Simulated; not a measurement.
## LiHg: what changed settings do

The reference input for the program (plane-wave DFT with PAW):

```yaml
crystal:
  lattice:
    - [3.287, 0.0, 0.0]
    - [0.0, 3.287, 0.0]
    - [0.0, 0.0, 3.287]
  atoms:
    - { symbol: Li, position: [0.0, 0.0, 0.0] }
    - { symbol: Hg, position: [0.5, 0.5, 0.5] }
basis:
  ecutwfc: 420
kpoints:
  mp_grid: { grid: [4, 4, 4] }
hamiltonian:
  xc: pbe
scf:
  occupations: { method: gaussian, width: 0.1 }
output:
  forces: true
  stress: true
  eigenvalues: true
```

Command:

```bash
dft run input.yaml --threads 1 --pin off --max-ram 1331MiB --backend cpu --events-out ev --progress --plain --runs-dir out
```

The run converges in 6 SCF iterations on 10 irreducible k-points: pressure 2.34 GPa, no gap.

The inputs are trials, many of them unsound on purpose. Their numbers show the effect of the settings and aren't properties of the material. Each trial's input is given as a difference from the reference's; energies are extrapolated to zero smearing where there is one, and pressure is positive in compression. Charged cells sit in a uniform background, and their pressures hang on that convention.

Trial 1:

```diff
+total_charge: 0.25
 kpoints:
-  mp_grid: { grid: [4, 4, 4] }
+  mp_grid: { grid: [2, 2, 2], shift: [0.5, 0.5, 0] }
 hamiltonian:
-  xc: pbe
+  xc: lda
 scf:
-  occupations: { method: gaussian, width: 0.1 }
+  occupations: { method: fermi_dirac, width: 0.07 }
```

How does this run end?

The run converges in 7 SCF iterations on 2 irreducible k-points: pressure -1.71 GPa (with the neutralising background of the charged cell), no gap. It warns that the mesh lowers the symmetry.

Trial 2:

```diff
 hamiltonian:
-  xc: pbe
+  xc: lda
 scf:
+  n_extra_bands: 3
```

What does the program give?

The run converges in 6 SCF iterations on 10 irreducible k-points: pressure -2.68 GPa, no gap.

Trial 3:

```diff
 kpoints:
-  mp_grid: { grid: [4, 4, 4] }
+  mp_grid: { grid: [2, 2, 2], shift: [0.5, 0.5, 0.5] }
 scf:
+  n_extra_bands: 2.5
+  max_iter: 300
 output:
+  optics: { e_range: [0, 10], sigma: 0.2 }
```

What happens?

The program refuses the input:

```text
Error: YAML parse error: error: line 17 column 18: invalid u64
```

Next try, with these keys changed back:

```diff
 scf:
-  n_extra_bands: 2.5
```

The run converges in 8 SCF iterations on 1 irreducible k-point: energy 1.05 eV per atom above the reference, pressure 2.80 GPa, no gap. It warns that optics were asked on partly filled bands.

Trial 4 (volume scaled):

```diff
 crystal:
   lattice:
-    - [3.287, 0.0, 0.0]
-    - [0.0, 3.287, 0.0]
-    - [0.0, 0.0, 3.287]
+    - [3.3302549604, 0.0, 0.0]
+    - [0.0, 3.3302549604, 0.0]
+    - [0.0, 0.0, 3.3302549604]
 basis:
-  ecutwfc: 420
+  ecutwfc: "32 Ry"
+accuracy: high
```

What happens?

The run converges in 8 SCF iterations on 10 irreducible k-points: energy 6.69 meV per atom below the reference, pressure 0.62 GPa, no gap.

Wall times with 2 atoms in the input, where recorded: LDA single point (2 runs), 4.7 to 6.3 s each; PBE single point (3 runs), 3.3 to 18 s each. They ran on one thread (processor not recorded). This isn't a like-for-like benchmark. The program was a development build.
